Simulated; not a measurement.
**Ga$_{2}$AsP: why energy differences converge before total energies**

Method: DFT PBE, scalar-relativistic, plane waves, PAW.

```xyz
4
Lattice="1.9651 1.1346 6.4173 -1.9651 1.1346 6.4173 0.0000 -2.2691 6.4173" Properties=species:S:1:pos:R:3 pbc="T T T"
Ga    0.0000    0.0000   19.2047
Ga    0.0000    0.0000    9.6739
P     0.0000    0.0000   12.0328
As    0.0000    0.0000    2.4052
```

| Item | Value |
| --- | --- |
| Γ-centred k-mesh | 12×12×12 |
| occupation rule | Gaussian smearing, 0.02 eV |
| spin treatment | unpolarised |

A second cell has all atoms moved and the lattice slightly strained:

```yaml
crystal:
  lattice:
    - [1.98293, 1.27748, 6.49972]
    - [-1.89718, 1.27877, 6.47323]
    - [0.04399, -2.15098, 6.41483]
  atoms:
    - { symbol: Ga, position: [0.99846, 0.95261, 0.02427] }
    - { symbol: Ga, position: [0.51049, 0.54916, 0.43803] }
    - { symbol: P, position: [0.61810, 0.63091, 0.63334] }
    - { symbol: As, position: [0.11737, 0.12875, 0.12552] }
```

It ran on a 8×8×8 mesh, another than the first cell's, which shifts the difference by nearly the same amount at every cutoff. Both were run at several values of the cutoff; energies per atom at zero smearing, errors against the largest value (600 eV), which isn't proved converged itself.

```tsv
cutoff	error, first cell (meV)	error, second cell (meV)
200 eV	5420.29	5420.74
250 eV	839.74	846.56
300 eV	86.17	85.18
350 eV	7.64	7.32
420 eV	1.12	1.10
```

Q: At the largest value the second cell lies 132.43 meV/atom above the first. What is the error of that difference at each value, and where does each quantity come within 1 meV/atom?

A: The error of the difference is the second cell's error less the first's:
| cutoff | difference (meV) | its error (meV) |
| --- | --- | --- |
| 200 eV | 132.87 | 0.44 |
| 250 eV | 139.25 | 6.82 |
| 300 eV | 131.44 | -0.99 |
| 350 eV | 132.11 | -0.32 |
| 420 eV | 132.41 | -0.01 |

No value below the largest brings the first cell's total energy within 1 meV/atom, while the difference is there from 300 eV on. Most of the error cancels, by a factor of about 87 in the median. A missing short wave mostly misdescribes the region near each nucleus, which both cells share; what doesn't cancel comes largely from the change of volume and bonding.

8 further runs of this set didn't finish or converge.

Cost: 12 timed runs behind this (PBE single point; inputs of 4 atoms) took 5.6 to 79 s of wall time each (median 9.9 s), on one thread of AMD EPYC 9R45 (Zen 5) or Arm Neoverse V1. Launch command: `dft run input.yaml --threads 1 --pin off --max-ram 2560MiB --backend cpu --events-out ev --progress --plain --runs-dir out`. The hosts were shared, so the times are rough. The program was a development build.
